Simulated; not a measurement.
**Equation of state of C**

```cif
data_structure
_symmetry_space_group_name_H-M 'Fmmm'
_symmetry_Int_Tables_number 69
_cell_length_a 2.4560
_cell_length_b 4.2540
_cell_length_c 6.6960
_cell_angle_alpha 90.000
_cell_angle_beta 90.000
_cell_angle_gamma 90.000
_cell_volume 69.96
loop_
_atom_site_label
_atom_site_type_symbol
_atom_site_symmetry_multiplicity
_atom_site_Wyckoff_symbol
_atom_site_fract_x
_atom_site_fract_y
_atom_site_fract_z
_atom_site_occupancy
C1 C 8 h 0.50000 0.66667 0.00000 1
```

The runs use the primitive cell with vectors (0.000, 2.127, 3.348), (1.228, 0.000, 3.348), (1.228, 2.127, 0.000) Å, to which the k mesh refers.

The cell is COD entry 9000046, as deposited and not checked against the literature; nothing was relaxed.

Levels of theory: DFT, PBEsol, all-electron LAPW, scalar-relativistic; DFT, PBEsol, PAW with the program's default frozen-core files, scalar-relativistic.

For LAPW: a Γ-centred 18×18×18 k mesh, Fermi–Dirac smearing of 0.05 eV, basis error target 0.25 meV/atom, no spin polarisation. PAW takes a cutoff of 420 eV at this cell (files made with PBE, cores remade for this functional). The runs share mesh, smearing and spin set-up. Plane-wave (PAW) pressures include the program's estimate of the Pulay term.

The cell above is scaled evenly, with fractional coordinates and shape held.

Estimate the equilibrium volume and bulk modulus that full-potential LAPW gives for this fixed shape.

V0 = 8.79 Å³/atom, B0 = 282 GPa, B0′ = 3.6, from a third-order Birch–Murnaghan fit to these pressures:
| V/V(cell) | V (Å³/atom) | P, LAPW (GPa) | P, PAW (GPa) | free energy over the lowest listed, PAW (meV/atom) |
| --- | --- | --- | --- | --- |
| 0.9400 | 8.220 | 21.16 | 21.23 | 35.7 |
| 0.9405 | 8.225 | 20.98 | 21.04 | 35.1 |
| 0.9600 | 8.395 | 13.96 | 14.02 | 16.5 |
| 0.9800 | 8.570 | 7.39 | 7.44 | 4.8 |
| 0.9900 | 8.657 | 4.32 | 4.37 | 1.6 |
| 1.0000 | 8.745 | 1.39 | 1.44 | 0.0 |
| 1.0100 | 8.832 | -1.41 | -1.37 | 0.0 |
| 1.0200 | 8.920 | -4.09 | -4.05 | 1.5 |
| 1.0400 | 9.095 | -9.09 | -9.06 | 8.7 |
| 1.0600 | 9.270 | -13.66 | -13.63 | 21.1 |

PAW's V0 lies 0.01 % from the all-electron value and its B0 0.1 %. With shape and internal coordinates held, B0 is an upper bound to the relaxed modulus.

Time and hardware: 20 timed runs behind this (inputs of 2 atoms) took 7.9 s to 2 min of wall time each (median 56 s), on one thread of Arm Neoverse V2. Launch command: `dft run input.yaml --threads 1 --pin off --max-ram 3072MiB --backend cpu --events-out ev --progress --plain --runs-dir out`. The hosts were shared with other jobs. The program was a development build.
